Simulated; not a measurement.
ZnPt, DFT, PBE, all-electron LAPW, scalar-relativistic, run on 1 thread of Intel(R) Xeon(R) 6975P-C (Granite Rapids) on a shared host.

The cell is COD entry 1522602, as deposited and not checked against the literature; nothing was relaxed. The listed cell was then made from it by scaling, straining or moving an atom.

Command: `dft run input.yaml --threads 1 --pin off --max-ram 2048MiB --backend cpu --events-out ev --progress --plain --runs-dir out`

```yaml
crystal:
  lattice:
    - [2.864, 0.0, 0.0]
    - [0.0, 2.864, 0.0]
    - [0.0, 0.0, 3.51]
  atoms:
    - { symbol: Zn, position: [0.5, 0.5, 0.5] }
    - { symbol: Pt, position: [0.0698324022, 0.0, 0.0] }
kpoints:
  mp_grid: { grid: [11, 11, 9] }
scf:
  occupations: { method: fermi_dirac, width: 0.05 }
hamiltonian:
  xc: pbe
  pseudopotentials: { kind: all_electron, lapw: { basis_error: 0.00025 } }
output:
  forces: true
  stress: true
  eigenvalues: true
```

(1) How large is the problem that the program sets up?

(2) Estimate the wall time and the peak memory.

(3) And the same cell and mesh by PAW with the default files, asked for forces, stress, eigenvalues, efg, on the same hardware?

(4) And the same cell and mesh by crystal-made all-electron datasets, asked for forces, stress, eigenvalues, efg, on the same hardware?

## Answers

(1) 180 irreducible k-points, 439 plane waves at Γ, 41 bands.

(2) 71 s of wall time for 10 SCF iterations, with a peak of 0.8 GiB. Times on shared machines scatter by tens of per cent.

(3) 5.1 s, peak memory 0.51 GiB.

(4) 20 s, peak memory 0.85 GiB.
